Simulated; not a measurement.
# Competing spin states in CrAgP$_{2}$S$_{6}$

```xyz
20
Lattice="6.7450 0.0000 0.0000 0.0000 10.6320 0.0000 -1.6122 0.0000 5.6671" Properties=species:S:1:pos:R:3 pbc="T T T"
Cr   -1.2091    0.8389    4.2504
Cr   -0.4030    9.7931    1.4168
Ag   -0.4030    5.9869    1.4168
Ag   -1.2091    4.6451    4.2504
P     4.4679    8.0240    3.9783
P    -0.1412    8.0240    4.5224
P     0.6649    2.6080    1.6888
P     5.2740    2.6080    1.1448
S     5.1069    8.1994    0.0822
S     0.8320    8.1994    2.7514
S     0.0259    2.4326    5.5850
S     4.3008    2.4326    2.9157
S     5.1917    0.8144    0.0448
S     0.7472    0.8144    2.7888
S    -0.0589    9.8176    5.6224
S     4.3856    9.8176    2.8783
S     3.9760    6.4355    2.9310
S     0.3507    6.4355    5.5697
S     1.1568    4.1965    2.7361
S     4.7821    4.1965    0.0975
```

Computed with plane-wave PAW DFT: r2SCAN, 500 eV cutoff, 4×2×4 Γ-centred mesh, fermi-dirac occupations of width 0.050 eV. The atoms are fixed and numbered as listed; spin is collinear, without spin-orbit coupling.

Different starts of the self-consistent cycle ended in different solutions. Their moments in μB:

```
state   Cr1    Cr2  other atoms together  size of the net moment a cell
    A  2.71  -2.71                  0.00                           0.00
    B  2.76   2.76                 -0.19                           6.00
    C  0.00   0.00                  0.00                           0.00
```

Site moments are taken in small spheres that don't touch (radius about 0.4 of the atom's shortest bond), so those of the magnetic atoms read low, and they needn't add up to the net moment. State C was run without spin polarisation.

Rank the states by energy at zero smearing.

State A (antiparallel, compensated) is lowest; B (parallel moments) lies 4.0 meV above it, C (without moments) lies 201 meV above it, all counted an atom of the cell.

Which states have a gap on the mesh, and what pressure does each exert on this cell?

A: gap 1.53 eV, 0.7 GPa; B: gap 1.30 eV, 0.9 GPa; C: no gap, -1.4 GPa (positive in compression). Moments take up room: without them the pressure is lower, so that state wants a smaller cell.

What do states B and A say about the exchange?

Between B and A the moments keep their size (2.76 against 2.71 μB in the mean), so the difference mostly measures the exchange between the flipped sites: the antiparallel order gains 40 meV for each Cr atom. The nearest flipped pair stands 3.39 Å apart. Flipped pairs are linked through S; the widest Cr–S–Cr angle among the nearer links is 88°, at 3.39 Å between the metal atoms.

How much does the cell gain by forming moments?

201 meV an atom of the cell, or 2013 meV for each Cr atom, against state C, which has none. A run without spin would miss this and give wrong energies and forces. That state isn't the paramagnet, which keeps its moments, so this is no ordering energy.

The cell is that of a Crystallography Open Database entry, unchanged.

Caveats: only orders that fit this cell and collinear spins were tried, so the true order may need a larger cell or canted moments; atoms and cell are not relaxed, and each state would relax in its own way; semilocal functionals without U often misplace the states of 3d oxides, halides and chalcogenides; the k mesh is coarse, so differences of a few meV are uncertain where a state is a metal; one start a pattern, so a lower state of the same pattern may exist.
